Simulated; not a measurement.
Crystal: LaSi3Ru.

```
La Ru Si
1.0
    -2.13273    2.13273    4.98223
     2.13273   -2.13273    4.98223
     2.13273    2.13273   -4.98223
La Ru Si
1 1 3
Cartesian
  0.0000 0.0000 9.9574
  0.0000 0.0000 6.5332
  0.0000 2.1327 2.5974
  2.1327 0.0000 2.5974
  0.0000 0.0000 4.1624
```

The cell is a database's computed one.

```yaml
Program: an electronic-structure code
Task: single point
Functional: PBEsol
Potentials_or_basis: built-in PAW
Cutoff: "420 eV (not typed: the program's choice for these potentials)"
k_mesh: 9 × 9 × 9
Occupations: fermi-dirac, width 0.05 eV
Spin: no spin polarisation
```

On this cell: pressure -3.0 GPa; largest force 0.101 eV/Å; band gap on the k mesh none (metal or under the smearing width).

The same run follows on a disturbed copy (atoms moved at random, drawn with an rms of 0.05 Å):

```xyz
5
Lattice="-2.1327 2.1327 4.9822 2.1327 -2.1327 4.9822 2.1327 2.1327 -4.9822" Properties=species:S:1:pos:R:3 pbc="T T T"
La   -0.0091    0.0296    9.9752
Ru    0.0075    0.0407    6.4888
Si    0.0055    2.1078    2.6015
Si    2.1303    0.0385    2.6135
Si    0.0381   -0.0244    4.2116
```

Q: What changes?

A: The energy (extrapolated to zero smearing) moves by +12.9 meV/atom; pressure -2.8 GPa; largest force 1.324 eV/Å; band gap on the k mesh none (metal or under the smearing width).

Forces on the atoms (eV/Å):
```
La   0.222 -0.182 -0.139
Ru  -0.028 -0.130  1.317
Si  -0.008  0.121 -0.151
Si   0.042 -0.060 -0.248
Si  -0.229  0.251 -0.777
```

Stress tensor (GPa, compression positive):
```
-3.42 -0.07  0.07
-0.07 -3.52  0.25
 0.07  0.25 -1.51
```

Caveats: the PAW data sets come from PBE, with cores solved anew for the run's functional, which leaves a small shift of forces and pressure.

Time and hardware: of two timed runs behind this (PBEsol single point; inputs of 5 atoms), the shorter needed 11 s of wall time and the longer 66 s, on one thread of Intel Xeon at 2.3 GHz. Launch command: `dft run input.yaml --threads 1 --pin off --max-ram 3584MiB --backend cpu --events-out ev --progress --plain --runs-dir out`. The hosts were shared, so the times are rough. The program was a development build.
